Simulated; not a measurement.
## TaPbSe2 (P-6m2): electronic heat capacity and spin susceptibility from the density of states

Level of theory: DFT PBE, scalar-relativistic, plane waves, PAW.

Cutoff 420 eV; k points 15×15×6 on the computed 4-atom cell (Γ-centred); Gaussian smearing, width 0.10 eV; no spin polarisation.

Relaxed cell: P-6m2, a = 3.483 Å, b = 3.483 Å, c = 9.495 Å, α = 90.00°, β = 90.00°, γ = 120.00°, 4 atoms in the primitive cell. Whether it is the stable form of this composition wasn't checked.

The density of states at the Fermi level is 2.130 states/eV in the cell of 4 atoms (1 formula unit; both spins, tetrahedra on a 23×23×9 mesh).

Task: What Sommerfeld coefficient and Pauli susceptibility does this give?

Result: Per formula unit N(E_F) = 2.130 states/eV. γ = (π²/3) k_B² N(E_F) N_A = 2.357 mJ/(mol K²) per state/eV, so γ = 5.0 mJ/(mol K²), a mole of formula units. χ_P = μ_B² N(E_F) N_A = 3.23×10⁻⁵ emu/mol per state/eV gives 6.9×10⁻⁵ emu/mol. This is the bare band result: a measured γ of the same phase is as a rule larger by a factor 1 + λ from phonons and spin fluctuations, the spin part of χ is larger by the Stoner factor, and a measured χ also holds orbital and core terms. N(E_F) at one energy is sensitive to the mesh where the density of states has sharp peaks.

Spin-orbit coupling is left out, which matters for the bands of heavy elements. Spin polarisation was left out, and a magnetic state may lie lower.

Cost: 1 run of about 3.7 core-minutes, on Intel Xeon Platinum 8175M (Skylake/Cascade Lake) (shared hosts).